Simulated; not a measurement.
YN, DFT, LDA, PAW with the program's default frozen-core files, scalar-relativistic, run on 1 thread of Arm Neoverse N1 on a shared host.

The cell comes from COD entry 9008768, which wasn't checked; take it as a given geometry. The listed cell was then made from it by scaling, straining or moving an atom.

Command: `dft run input.yaml --threads 1 --pin off --max-ram 3072MiB --backend cpu --events-out ev --progress --plain --runs-dir out`

```yaml
crystal:
  lattice:
    - [0.0, 2.365345, 2.4385]
    - [2.365345, 0.0, 2.4385]
    - [2.365345, 2.365345, 0.0]
  atoms:
    - { symbol: "Y", position: [0.0, 0.0, 0.0] }
    - { symbol: "N", position: [0.5, 0.5, 0.5] }
kpoints:
  mp_grid: { grid: [9, 9, 9] }
scf:
  occupations: { method: fermi_dirac, width: 0.03 }
hamiltonian:
  xc: lda
  pseudopotentials: { kind: paw }
output:
  forces: true
  stress: true
  eigenvalues: true
  efg: { contact_densities: true }
```

Q: How large is the problem that the program sets up?

A: 75 irreducible k-points, 533 plane waves at Γ, 12 bands.

Q: About how long does it take, and how much memory does it use?

A: 4 s of wall time for 6 SCF iterations, with a peak of 0.33 GiB. Times on shared machines scatter by tens of per cent.

Q: And the same cell and mesh by all-electron PAW (datasets made for this crystal), asked for forces, stress, eigenvalues, efg, on the same hardware?

A: 10 s, peak memory 0.39 GiB.
